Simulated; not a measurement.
# EuSe (Fm-3m): the volume from the results

```
CELL_PARAMETERS angstrom
0.00000 3.09550 3.09550
3.09550 0.00000 3.09550
3.09550 3.09550 0.00000
ATOMIC_POSITIONS crystal
Eu 0.00000 0.00000 0.00000
Se 0.50000 0.50000 0.50000
```

The reference geometry is a structure as deposited in COD; nothing is relaxed.

Functional, mesh and filling: LDA, 11×11×11 k mesh, Fermi–Dirac smearing of 0.05 eV. PAW means the program on its default frozen-core files. Site moments are integrated in spheres about the atoms. Start moments (μB): Eu1 7.

The cell is scaled evenly, and every run starts from the same moments. Some of the runs:

| V/V₀ | cell moment (μB) | largest site moment (μB) | F − F(V₀) (meV/atom) |
| --- | --- | --- | --- |
| 0.72 | 6.81 | 6.54 | 84 |
| 0.8 | 6.87 | 6.63 | -61 |
| 1.1 | 7.00 | 6.85 | 132 |

Another run of the series gave cell moment (μB) = 7.00, largest site moment (μB) = 6.88, F − F(V₀) (meV/atom) = 258. At which V/V₀ was it made?
A. 0.85
B. 1.18
C. 0.9
D. 0.95
E. 1.05

B. V/V₀ = 1.18.

Another run of the series gave cell moment (μB) = 6.99, largest site moment (μB) = 6.82, F − F(V₀) (meV/atom) = 62. At which V/V₀ was it made?
A. 0.9
B. 0.95
C. 0.85
D. 1.18
E. 1.05

E. V/V₀ = 1.05.

The whole series:

```json
{"V/V₀": "0.72", "cell moment (μB)": "6.81", "largest site moment (μB)": "6.54", "F − F(V₀) (meV/atom)": "84"}
{"V/V₀": "0.8", "cell moment (μB)": "6.87", "largest site moment (μB)": "6.63", "F − F(V₀) (meV/atom)": "-61"}
{"V/V₀": "0.85", "cell moment (μB)": "6.91", "largest site moment (μB)": "6.68", "F − F(V₀) (meV/atom)": "-87"}
{"V/V₀": "0.9", "cell moment (μB)": "6.93", "largest site moment (μB)": "6.72", "F − F(V₀) (meV/atom)": "-80"}
{"V/V₀": "0.95", "cell moment (μB)": "6.96", "largest site moment (μB)": "6.76", "F − F(V₀) (meV/atom)": "-49"}
{"V/V₀": "1", "cell moment (μB)": "6.98", "largest site moment (μB)": "6.79", "F − F(V₀) (meV/atom)": "0"}
{"V/V₀": "1.05", "cell moment (μB)": "6.99", "largest site moment (μB)": "6.82", "F − F(V₀) (meV/atom)": "62"}
{"V/V₀": "1.1", "cell moment (μB)": "7.00", "largest site moment (μB)": "6.85", "F − F(V₀) (meV/atom)": "132"}
{"V/V₀": "1.18", "cell moment (μB)": "7.00", "largest site moment (μB)": "6.88", "F − F(V₀) (meV/atom)": "258"}
```

The PAW files were made with PBE; the program remakes their cores once for the run's functional and then keeps them frozen. Without U a semilocal functional puts the f levels too near the Fermi level, which can change moments and the order of magnetic states; site and cell moments are spin moments. Under strong compression frozen cores are worth checking against an all-electron run. Spin–orbit coupling is left out although heavy atoms are present. With open f shells a run can end in a state that isn't the lowest. These are results for the start and cell typed. The real compound can order otherwise, in a larger cell, or not at all, since semilocal functionals at zero temperature often overstate magnetism.

Timing: 9 timed runs behind this (inputs of 2 atoms) took 12 to 19 s of wall time each (median 16 s), on one thread of Arm Neoverse V1. Launch command: `dft run input.yaml --threads 1 --pin off --max-ram 3072MiB --backend cpu --events-out ev --progress --plain --runs-dir out`. The hosts were shared, so the times are rough. The program was a development build.
